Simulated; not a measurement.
## What is wrong with this input? (CdHgTe2)

Intended: CdHgTe2, PBE, plane waves and PAW. The input: Its settings were carried over from an input for a code that works in rydberg.

```yaml
crystal:
  lattice:
    - [2.3236307016, 1.341548811, 7.5833531998]
    - [-2.3236307016, 1.341548811, 7.5833531998]
    - [0.0, -2.6830976221, 7.5833531998]
  atoms:
    - { symbol: Cd, position: [0.99982653, 0.99982653, 0.99982653] }
    - { symbol: Hg, position: [0.50000908, 0.50000908, 0.50000908] }
    - { symbol: Te, position: [0.12481884, 0.12481884, 0.12481884] }
    - { symbol: Te, position: [0.62534555, 0.62534555, 0.62534555] }
basis:
  ecutwfc: 30
kpoints:
  mp_grid: { grid: [12, 12, 12] }
hamiltonian:
  xc: pbe
scf:
  occupations: { method: gaussian, width: 0.1 }
  max_iter: 98
output:
  forces: true
  stress: true
  eigenvalues: true
```

Command:

```bash
dft run input.yaml --threads 1 --pin off --max-ram 2560MiB --backend cpu --events-out ev --progress --plain --runs-dir out
```

From the log (HF is the Harris–Foulkes energy, dr2 the density residual in eV):

```text
Pseudopotential: Cd, paw, valence charge 20, recommended cutoff 420 eV (normal)
Pseudopotential: Hg, paw, valence charge 20, recommended cutoff 420 eV (normal)
Pseudopotential: Te, paw, valence charge 16, recommended cutoff 420 eV (normal)
Crystal: 4 atoms, lattice volume = 141.836 Å³
Basis set: ecut = 30 eV, 49 PW (Γ), exchange–correlation on 30×30×30 points (8 copies of the dense FFT grid, shifted against one another)
Bands: 44, of which v1, the nominal top of the filled ones, is band 36 counted from 1 (35 counted from 0)
Symmetry: 6 space group operations
Space group: R3m (ITA 160), of the structure as read, at distance tolerance 5.2e-5 Å
k-points: 189 of 1728 (time reversal used)
Initial density: superposition of atomic densities, corrected by the library's trained network
SCF iter   1: HF=-33763.769233 eV  Δρ=1.54e0  dr2=4.29e3
SCF iter   2: HF=-30342.240853 eV  Δρ=2.29e-1  dr2=1.56e2
SCF iter   3: HF=-30244.813726 eV  Δρ=1.18e-1  dr2=3.33e1
SCF iter   4: HF=-30223.478630 eV  Δρ=2.40e-2  dr2=1.78e0
   ...
SCF iter  10: HF=-30222.254306 eV  Δρ=6.88e-5  dr2=1.82e-5
SCF iter  11: HF=-30222.254299 eV  Δρ=1.76e-5  dr2=1.36e-6
SCF iter  12: F=-30222.254298 eV  HF=-30222.254298 eV  Δρ=5.81e-6  dr2=7.22e-8
SCF 1 converged in 12 iterations: F = -30222.254298 eV  dr2 = 7.22e-8
SCF converged after 12 iterations
Free energy (F): -30222.254298 eV
E sigma→0 (E₀):  -30222.246224 eV
Entropy (-TS):   -0.016148 eV (-4.037 meV/atom)
Fermi energy:    36.120781 eV
--- Forces (eV/Å), atoms counted from 1 ---
  atom   1  Cd    -0.00000000     0.00000000    -0.79083567
  atom   2  Hg     0.00000000    -0.00000000     1.09547632
  atom   3  Te    -0.00000000    -0.00000000     0.76518825
  atom   4  Te     0.00000000     0.00000000    -1.03779371
--- Stress (GPa, compression-positive) ---
    -2588.313493       0.000000       0.000000
        0.000000   -2588.313493       0.000000
        0.000000       0.000000   -2592.509899
  P = ⅓ Tr σ = -2589.7123 GPa (-25897.123 kbar)
```

Task: The run finished without an error. What is wrong all the same?

Result: The fault is a cutoff meant in rydberg typed as eV. A bare number is read in eV; 1 Ry is 13.606 eV. The cure is a cutoff in eV, here the recommended one.

The change to the input (which also takes the iteration limit of the reference run):

```diff
 basis:
-  ecutwfc: 30
+  ecutwfc: 420
 scf:
-  max_iter: 98
```

The mended run converges, with a largest force of 0.023 eV/Å, a pressure of 1.09 GPa. The faulty run's energy lay 1452 eV per atom higher.

Time of the mended run: 89 s on 1 thread of Intel(R) Xeon(R) Platinum 8488C (Sapphire Rapids), with other jobs on the host, peak memory 1 GiB.